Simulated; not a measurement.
The system is AlRh.

```
Rh Al
1.0
     2.97732    0.00000    0.00000
     0.00000    2.97732    0.00000
     0.00000    0.00000    2.97732
Rh Al
1 1
Direct
  0.50000 0.50000 0.50000
  0.00000 0.00000 0.00000
```

The cell comes from a database or a generator and needn't be the stable form of this composition.

Base run:

* Program: an electronic-structure code
* Functional: r2SCAN
* Potentials or basis: built-in PAW
* Cutoff: 500 eV (not typed: the program's choice for these potentials)
* k mesh: 9 × 9 × 9
* Occupations: fermi-dirac, width 0.05 eV
* Spin: no spin polarisation

Its results: band gap on the k mesh none (metal or under the smearing width); pressure 0.0 GPa.

**Question.** After a change of settings the same cell gave: band gap on the k mesh none (metal or under the smearing width); pressure 8.5 GPa. Which change was it?
A. functional from r2SCAN to RPBE; cutoff from 500 eV (not typed: the program's choice for these potentials) to 420 eV (not typed: the program's choice for these potentials)
B. functional from r2SCAN to PBEsol; cutoff from 500 eV (not typed: the program's choice for these potentials) to 420 eV (not typed: the program's choice for these potentials)
C. functional from r2SCAN to PBE; cutoff from 500 eV (not typed: the program's choice for these potentials) to 420 eV (not typed: the program's choice for these potentials)
D. functional from r2SCAN to BLYP; cutoff from 500 eV (not typed: the program's choice for these potentials) to 420 eV (not typed: the program's choice for these potentials)

**Answer.** A.

Caveats: the PAW data sets come from PBE, with cores solved anew for the run's functional, which leaves a small shift of forces and pressure.

Time and hardware: 7 timed runs behind this (inputs of 2 atoms) took 0.85 to 2 s of wall time each (median 0.95 s), on 2 threads of Arm Neoverse V2. For example: PBE band structure, 0.85 s; BLYP band structure, 0.92 s; PBEsol band structure, 0.96 s; RPBE band structure, 1.1 s; r2SCAN band structure, 2 s. Launch command: `dft run input.yaml --threads 2 --pin off --max-ram 5632MiB --backend cpu --events-out ev --progress --plain --runs-dir out`. This isn't a like-for-like benchmark. The hosts were shared, and the program was a development build.
